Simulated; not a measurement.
A 4-atom cell of SnS started from a crystallographic database (r2SCAN+rVV10 geometry), in the program:

```yaml
crystal:
  lattice:
    - [2.03032, -5.78955, 0.00000]
    - [2.03032, 5.78955, 0.00000]
    - [0.00000, 0.00000, 4.06471]
  atoms:
    - { symbol: Sn, position: [0.87475, 0.12525, 0.25000] }
    - { symbol: Sn, position: [0.12525, 0.87475, 0.75000] }
    - { symbol: S, position: [0.65244, 0.34756, 0.25000] }
    - { symbol: S, position: [0.34756, 0.65244, 0.75000] }
```

G0W0@r2SCAN with 524 empty bands, a screening cutoff of 180 eV and a 4×4×4 mesh (PAW, contour deformation) gives 0.894 eV over the mesh points, from an r2SCAN gap of 0.551 eV; it sums over 544 bands with 509 plane waves in the screening and a wave cutoff of 500 eV. G0W0 values are finite-basis, finite-mesh values. Spin-unpolarised throughout; all numbers are computed.

Question: Another run gave a Kohn-Sham gap of 0.430 eV and a G0W0 gap of 0.794 eV, summing over 544 bands with 509 plane waves in the screening and a wave cutoff of 420 eV. What was changed?

Answer: Starting point PBE, with them a wave cutoff of 420 eV. The Kohn-Sham gap has moved while bands and screening basis stay; the higher wave cutoff is that of a meta-GGA.

Question: Another run gave a Kohn-Sham gap of 0.551 eV and a G0W0 gap of 0.801 eV, summing over 236 bands with 213 plane waves in the screening and a wave cutoff of 500 eV. What was changed?

Answer: Empty bands 216, screening cutoff 100 eV. The counts of bands and plane waves show that both rose or fell; the cutoff follows only within a few eV.

Spin-orbit coupling is left out.

Time and hardware: 3 timed runs behind this (inputs of 4 atoms) needed 48 to 62 s of wall time each, on one NVIDIA H100 GPU, with 2 threads of AMD EPYC 7R13 (Zen 3). The hosts were shared, so the times are rough. The program was a development build.
